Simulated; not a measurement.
A run of the program is set up as follows.

File input.yaml:

```yaml
crystal:
  lattice:
    - [2.2633308437, 1.3067346719, 7.7058774315]
    - [-2.2633308437, 1.3067346719, 7.7058774315]
    - [0.0, -2.6134693437, 7.7058774315]
  atoms:
    - { symbol: Bi, position: [0.5, 0.5, 0.5] }
    - { symbol: Tl, position: [0.0, 0.0, 0.0] }
    - { symbol: Te, position: [0.25, 0.25, 0.25] }
    - { symbol: Te, position: [0.75, 0.75, 0.75] }
hamiltonian:
  xc: pbe
  pseudopotentials: { kind: paw }
kpoints:
  mp_grid: { grid: [7, 7, 7] }
scf:
  occupations: { method: fermi_dirac, width: 0.05 }
output:
  forces: true
  stress: true
  eigenvalues: true
  write_density: true
  write_potential: true
  elf: true
  volumetric_format: npy
```

Potentials or basis: built-in PAW.

Launch:

```bash
$ dft run input.yaml --threads 2 --pin off --max-ram 5120MiB --backend cpu --events-out ev --progress --plain --runs-dir out
```

(1) What does it give for the band gap on the k mesh?

(2) Estimate the pressure.

(3) What does it give for the largest force?

Results:

(1) 0.32 eV, direct.

(2) 0.7 GPa.

(3) 0.825 eV/Å.

Caveat: odd divisions of the mesh miss points on the zone boundary, where band edges often lie, so the gap on the mesh can be too wide; spin-orbit coupling is left out, which as a rule narrows the gap of such compounds by several tenths of an eV; the cell's inner coordinates are idealised or old, which leaves forces on the atoms.

Time and hardware: the PBE single point behind this (4 atoms in its input) needed 11 s of wall time on 2 threads of Arm Neoverse V1, with a peak memory of 0.51 GiB. The host was shared with other jobs. The program was a development build.
